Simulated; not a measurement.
# BeSe: stiffness from a series of strains

```
CELL_PARAMETERS angstrom
0.00000 2.53500 2.53500
2.53500 0.00000 2.53500
2.53500 2.53500 0.00000
ATOMIC_POSITIONS crystal
Be 0.00000 0.00000 0.00000
Se 0.75000 0.75000 0.75000
```

Atom numbers follow the list: Be1, Se2.

The cell is COD entry 9008837, as deposited and not checked against the literature; nothing was relaxed. It differs from other determinations.

All numbers below come from DFT, PBEsol, all-electron LAPW, scalar-relativistic.

Sampling and basis: a Γ-centred 10×10×10 k mesh, Fermi–Dirac smearing of 0.03 eV, basis error target 0.5 meV/atom, no spin polarisation.

The strain is applied along the Cartesian axes of the cell as listed (γ is the engineering shear, twice εxy = εyz = εzx). Fractional coordinates are held (clamped ions).

σ is the change of stress from the unstrained cell, whose pressure is 2.92 GPa (positive in compression); in σ tension is positive, so slopes are stress–strain coefficients at that pressure.

Only quantities that a quadratic follows smoothly over the whole series are listed; rougher ones are left out.

| γ | σxy (GPa) |
| --- | --- |
| -0.0300 | -2.88 |
| -0.0200 | -1.88 |
| -0.0100 | -0.92 |
| 0.0000 | 0.00 |
| 0.0200 | 1.74 |
| 0.0300 | 2.56 |

(1) Fit the series and read off the stiffness at zero strain.

(2) One run, at γ = 0.0100, is withheld. Predict its row.

## Answers

(1) Least-squares fits y = p0 + p1 x + p2 x² to the rows give σxy (GPa): p1 = 90.6, p2 = -180. So C44 (clamped ions) = 91 GPa.

(2) The fits give 0.89; the run gave 0.88.

Run times: 6 timed runs behind this (inputs of 2 atoms) took 17 to 31 s of wall time each (median 29 s), on one thread of Arm Neoverse V1 or Arm Neoverse V2. Launch command: `dft run input.yaml --threads 1 --pin off --max-ram 3072MiB --backend cpu --events-out ev --progress --plain --runs-dir out`. The hosts were shared, so the times are rough. The program was a development build.
